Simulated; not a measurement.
# OsRu: the cost of one run

Method: DFT PBE, scalar-relativistic, plane waves, PAW.

1 further run of the same task is left out (it didn't finish).

**1. The structure to begin with**

Symmetry: P-6m2, No. 187, hexagonal system. Conventional cell: a = 2.727 Å, b = 2.727 Å, c = 4.300 Å, α = 90.00°, β = 90.00°, γ = 120.00°. Around Os (site symmetry -6m2) lie 6 Ru at 2.66 Å and 6 Os at 2.73 Å. Ru (site symmetry -6m2) is surrounded by 6 Os at 2.66 Å and 6 Ru at 2.73 Å.

Structure file:

```cif
data_structure
_symmetry_space_group_name_H-M 'P-6m2'
_symmetry_Int_Tables_number 187
_cell_length_a 2.7270
_cell_length_b 2.7270
_cell_length_c 4.3003
_cell_angle_alpha 90.000
_cell_angle_beta 90.000
_cell_angle_gamma 120.000
_cell_volume 27.70
loop_
_atom_site_label
_atom_site_type_symbol
_atom_site_symmetry_multiplicity
_atom_site_Wyckoff_symbol
_atom_site_fract_x
_atom_site_fract_y
_atom_site_fract_z
_atom_site_occupancy
Os1 Os 1 d 0.33333 0.66667 0.50000 1
Ru1 Ru 1 a 0.00000 0.00000 0.00000 1
```

The structure comes from the Materials Project (structure only).

(A quick probe on a coarse mesh, which set the mesh and smearing, is not shown.)

**3. Relaxing cell and atoms**

input.yaml reads:

```yaml
crystal:
  lattice:
    - [2.7270093849, 0.0, 0.0]
    - [-1.3635046924, 2.3616594037, 0.0]
    - [0.0, 0.0, 4.3003183659]
  atoms:
    - { symbol: Os, position: [0.3333333333, 0.6666666667, 0.5] }
    - { symbol: Ru, position: [0.0, 0.0, 0.0] }
basis:
  ecutwfc: 420
kpoints:
  mp_grid: { grid: [18, 18, 10] }
hamiltonian:
  xc: pbe
scf:
  occupations: { method: gaussian, width: 0.1 }
output:
  forces: true
  stress: true
  eigenvalues: true
  write_density: true
  write_potential: true
  elf: true
  volumetric_format: npy
relax:
  adjacent_minimum: "off"
  f_tol: 0.005
  max_steps: 80
  cell: { stress_tol: 0.05 }
```

Launch:

```
$ dft run input.yaml --threads 2 --pin off --max-ram 5632MiB --backend cpu --events-out ev --progress --plain --runs-dir out
```

What time and memory should one allow on 2 threads of Arm Neoverse V2, shared host?

About 28 s, with a peak of 0.43 GiB.
